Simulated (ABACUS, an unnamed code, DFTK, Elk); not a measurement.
# Equation of state of KBr under PBE

Symmetry: Fm-3m, No. 225, cubic system. Conventional cell: a = 6.600 Å, b = 6.600 Å, c = 6.600 Å, α = 90.00°, β = 90.00°, γ = 90.00°. Br (site symmetry m-3m) has 6 K at 3.30 Å as nearest neighbours. K (site symmetry m-3m) has 6 Br at 3.30 Å as nearest neighbours.

The cell was scaled at fixed shape and fractions and run with the unnamed code, all-electron LAPW, scalar-relativistic; PBE, k mesh 7 × 7 × 7 on the cell of 2 atoms, fermi-dirac occupations of 0.05 eV, no spin polarisation, no spin-orbit coupling. Energies are those that the program minimises, any entropy of the smearing included.

```tsv
V (Å³/atom)	energy over the lowest row (meV/atom)
33.7808	20.842
34.4995	13.279
35.2183	7.602
35.9370	?
36.6557	1.131
37.3745	0.000
38.0932	0.080
```

**Question.** Fit the third-order Birch-Murnaghan form, give V0, B0 and B′, and predict the energy left open.

**Answer.** With y = (V0/V)^(2/3), E = E0 + (9 V0 B0/16) [(y - 1)³ B′ + (y - 1)² (6 - 4y)]. Least squares through the rows shown give V0 = 37.6808 Å³/atom, E0 = -0.106 meV, B0 = 13.48 GPa (1 eV/Å³ = 160.218 GPa) and B′ = 4.77, with a largest miss of 0.005 meV. At V = 35.9370 the form with these constants gives 3.613 meV; the run gave 3.615 meV an atom. Other set-ups at this level, from all their volumes (Å³/atom, GPa): ABACUS, PseudoDojo NC SR 0.4.1 PBE standard, plane waves: V0 37.658, B0 13.47; the unnamed code, unnamed-code PAW (earlier soft set): V0 37.692, B0 13.45; DFTK, PseudoDojo SR PBE 0.4.1 standard (PBE): V0 37.661, B0 13.47; Elk, all-electron APW+lo, large basis: V0 37.683, B0 13.45.

Wall time of the runs with 2 atoms in the input: PBE equation of state in the unnamed code (2 runs), 10 to 16 s each on one thread. The hosts were shared with other jobs. The unnamed code was a development build.
